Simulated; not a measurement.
Input deck for the program, then the block of the output on the nuclei.

The cell is a computed structure from the Materials Project (it need not be an observed phase).

```yaml
crystal:
  lattice:
    - [-4.7963406556, 4.7963406556, 4.7963406556]
    - [4.7963406556, -4.7963406556, 4.7963406556]
    - [4.7963406556, 4.7963406556, -4.7963406556]
  atoms:
    - { symbol: Na, position: [0.24648401, 0.72120874, 0.72120874] }
    - { symbol: Na, position: [0.72120874, 0.72120874, 0.24648401] }
    - { symbol: Na, position: [0.72120874, 0.24648401, 0.72120874] }
    - { symbol: Na, position: [0.0, 0.52527527, 0.27879126] }
    - { symbol: Na, position: [0.0, 0.27879126, 0.52527527] }
    - { symbol: Na, position: [0.75351599, 0.47472473, 0.47472473] }
    - { symbol: Na, position: [0.47472473, 0.47472473, 0.75351599] }
    - { symbol: Na, position: [0.52527527, 0.27879126, 0.0] }
    - { symbol: Na, position: [0.27879126, 0.0, 0.52527527] }
    - { symbol: Na, position: [0.52527527, 0.0, 0.27879126] }
    - { symbol: Na, position: [0.47472473, 0.75351599, 0.47472473] }
    - { symbol: Na, position: [0.27879126, 0.52527527, 0.0] }
    - { symbol: Bi, position: [0.0, 0.71643623, 0.0] }
    - { symbol: Bi, position: [0.0, 0.0, 0.71643623] }
    - { symbol: Bi, position: [0.28356377, 0.28356377, 0.28356377] }
    - { symbol: Bi, position: [0.71643623, 0.0, 0.0] }
    - { symbol: O, position: [0.48559043, 0.25645251, 0.48559043] }
    - { symbol: O, position: [0.25645251, 0.48559043, 0.48559043] }
    - { symbol: O, position: [0.48559043, 0.48559043, 0.25645251] }
    - { symbol: O, position: [0.51440957, 0.77086208, 0.0] }
    - { symbol: O, position: [0.77086208, 0.0, 0.51440957] }
    - { symbol: O, position: [0.51440957, 0.0, 0.77086208] }
    - { symbol: O, position: [0.22913792, 0.74354749, 0.22913792] }
    - { symbol: O, position: [0.77086208, 0.51440957, 0.0] }
    - { symbol: O, position: [0.0, 0.51440957, 0.77086208] }
    - { symbol: O, position: [0.22913792, 0.22913792, 0.74354749] }
    - { symbol: O, position: [0.74354749, 0.22913792, 0.22913792] }
    - { symbol: O, position: [0.0, 0.77086208, 0.51440957] }
kpoints:
  mp_grid: { grid: [4, 4, 4] }
scf:
  occupations: { method: fermi_dirac, width: 0.02 }
hamiltonian:
  xc: r2scan
  pseudopotentials: { kind: paw }
output:
  forces: true
  stress: true
  populations: true
  efg:
    quadrupole_moments_barn: { Na: 0.104, Bi: -0.516, O: -0.02558 }
    contact_densities: true
```

```sh
dft run input.yaml --threads 1 --pin off --max-ram 2560MiB --backend cpu --events-out ev --progress --plain --runs-dir out
```

Of the output, the block on the nuclei alone is shown; the set-up, the SCF iterations, energies, forces and stress are cut. One atom of each set with nearly equal values is shown.

```
--- PAW observables at the nuclei: V_zz in 10²¹ V/m², potentials from the cell's mean, atoms counted from 1 ---
  atom   1  Na V_zz =    +1.117335   η = 0.3419   by run symmetry: allowed   C_q = +2.8098 MHz
            electrostatic potential = -980.372542 V   contact ρ = 5893.164479 e/Å³
  atom  13  Bi V_zz =   -40.704998   η = 0.0000   by run symmetry: allowed   C_q = +507.8691 MHz
            electrostatic potential = -17824.955737 V   contact ρ = 17898591.870676 e/Å³
  atom  17  O  V_zz =    +8.189308   η = 0.0205   by run symmetry: allowed   C_q = -5.0653 MHz
            electrostatic potential = -622.193134 V   contact ρ = 2153.194919 e/Å³
```

The run took 2.6 min of wall time (2.6 min of CPU time) and 1.8 GiB at its peak, on 1 thread of Arm Neoverse V1 (aarch64; 8 cores open to the job, memory cap 2.5 GiB, no GPU), a shared host with a load of 0.4 a core.

The largest force is 0.4 eV/Å, so the atoms aren't at the calculated equilibrium and relaxing them would move these values. Spin–orbit coupling is left out, which by the program's warning shifts gradients at and beside Bi by some per cent, and by up to a factor of two.
